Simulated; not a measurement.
## Equilibrium volume of ThS by functional

```cif
data_structure
_symmetry_space_group_name_H-M 'Fm-3m'
_symmetry_Int_Tables_number 225
_cell_length_a 5.6820
_cell_length_b 5.6820
_cell_length_c 5.6820
_cell_angle_alpha 90.000
_cell_angle_beta 90.000
_cell_angle_gamma 90.000
_cell_volume 183.44
loop_
_atom_site_label
_atom_site_type_symbol
_atom_site_symmetry_multiplicity
_atom_site_Wyckoff_symbol
_atom_site_fract_x
_atom_site_fract_y
_atom_site_fract_z
_atom_site_occupancy
Th1 Th 4 a 0.00000 0.00000 0.00000 1
S1 S 4 b 0.50000 0.00000 0.00000 1
```

The runs use the primitive cell with vectors (0.000, 2.841, 2.841), (2.841, 0.000, 2.841), (2.841, 2.841, 0.000) Å, to which the k mesh refers.

The cell is COD entry 9008744, as deposited and not checked against the literature; nothing was relaxed.

No spin–orbit coupling, which matters for the heavy atoms here.

All-electron LAPW, scalar-relativistic.

Sampling and basis: a Γ-centred 7×7×7 k mesh, Fermi–Dirac smearing of 0.03 eV, basis error target 1 meV/atom, no spin polarisation.

With PBE, a Birch–Murnaghan fit over five volumes gives V0 = 23.32 Å³/atom, B0 = 119.1 GPa and B0′ = 4.51. At the listed cell (22.93 Å³/atom) the functionals give these pressures:

```csv
functional,P (GPa)
PBE,2.11
LDA,-3.80
PBEsol,-2.01
r²SCAN,2.64
```

(1) Taking the stiffness at this cell, B = B0 + B0′P = 128.6 GPa, to hold for all functionals, estimate each one's zero-pressure volume for this shape.

(2) A second LDA run at V/V(cell) = 0.96 gives 1.56 GPa. Use both LDA points to improve its estimate.

(3) A second PBEsol run at V/V(cell) = 1.04 gives -6.38 GPa. Use both PBEsol points to improve its estimate.

(4) A second r²SCAN run at V/V(cell) = 0.96 gives 8.65 GPa. Use both r²SCAN points to improve its estimate.

## Answers

(1) Murnaghan's form from the cell, V0 = V (1 − B0′P/B)^(−1/B0′), gives LDA 22.30, PBEsol 22.59, r²SCAN 23.43 Å³/atom, against 23.32 for PBE; in length, LDA -1.5 %, PBEsol -1.1 %, r²SCAN +0.2 % from PBE. Each functional's own stiffness differs, by 20 to 30 % at times, and the shifts of volume are uncertain by as much.

(2) The mean modulus over that step is −ΔP/Δln V = 131 GPa. A Murnaghan curve with the same B0′ through both points has B0 = 137 GPa and V0 = 22.26 Å³/atom, which replaces the first estimate of 22.30.

(3) The mean modulus over that step is −ΔP/Δln V = 112 GPa. A Murnaghan curve with the same B0′ through both points has B0 = 131 GPa and V0 = 22.57 Å³/atom, which confirms the first estimate of 22.59.

(4) The mean modulus over that step is −ΔP/Δln V = 147 GPa. A Murnaghan curve with the same B0′ through both points has B0 = 122 GPa and V0 = 23.41 Å³/atom, which confirms the first estimate of 23.43.

Run times: 11 timed runs behind this (inputs of 2 atoms) took 2 to 12 s of wall time each (median 5.9 s), on one thread of AMD EPYC 9R45 (Zen 5), where recorded. Some hosts were shared, and the program was a development build.
